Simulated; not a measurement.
**Te3As2: S on a Te site**

All numbers below come from DFT PBEsol, scalar-relativistic, plane waves, PAW. Settings: 420 eV cutoff, 2×2×2 k-mesh, shifted by half a step, Gaussian smearing of 0.02 eV, no spin polarisation.

Host crystal, relaxed:

```
Te As
1.0
     7.07092   -2.01272   -0.06306
     7.07092    2.01272   -0.06306
    -0.95456    0.00000    9.69512
Te As
6 4
Direct
  0.02938 0.02938 0.28551
  0.97062 0.97062 0.71449
  0.78165 0.78165 0.34071
  0.21835 0.21835 0.65929
  0.37661 0.37661 0.03810
  0.62339 0.62339 0.96190
  0.20048 0.20048 0.14151
  0.79952 0.79952 0.85849
  0.61544 0.61544 0.44782
  0.38456 0.38456 0.55218
```

Supercell of 30 atoms, rows in host cell vectors: -1 2 0; 2 -1 0; 0 0 -1. Atoms relax at the host's cell, keeping the symmetry that the supercell leaves at the site. The cell is small, so energies carry finite-size errors of tenths of an eV. The host's Kohn–Sham gap is 0.22 eV. Atoms are taken from and returned to the elements' standard states.

Spin-orbit coupling is left out, which matters for the bands and energies of heavy elements.

Defect: S on a Te site set at (0.029, 0.029, 0.286) of the host cell. Before relaxation its nearest neighbours are 2 As at 2.76 Å, 1 As at 2.92 Å.

| charge | E_f at the valence band top (eV) | moment (μB) | largest move (Å) | atoms near the site |
| --- | --- | --- | --- | --- |
| 0 | 0.00 | 0.00 | 0.38 | 2 As at 2.40 Å, 1 As at 2.76 Å |

Time and hardware: 5 of the runs behind this (inputs of 2 to 32 atoms) took 3.1 s to 1.7 min of wall time each (median 6.3 s), on 4 to 8 threads of AMD EPYC 9R45 (Zen 5) or Intel Xeon 6975P-C (Granite Rapids), where recorded. Among them: PBEsol single point, 8.1 s on 4 threads; PBEsol relaxation, 1.7 min on 4 threads. This isn't a like-for-like benchmark. Some machines were shared, so the times are rough. The program was a development build.
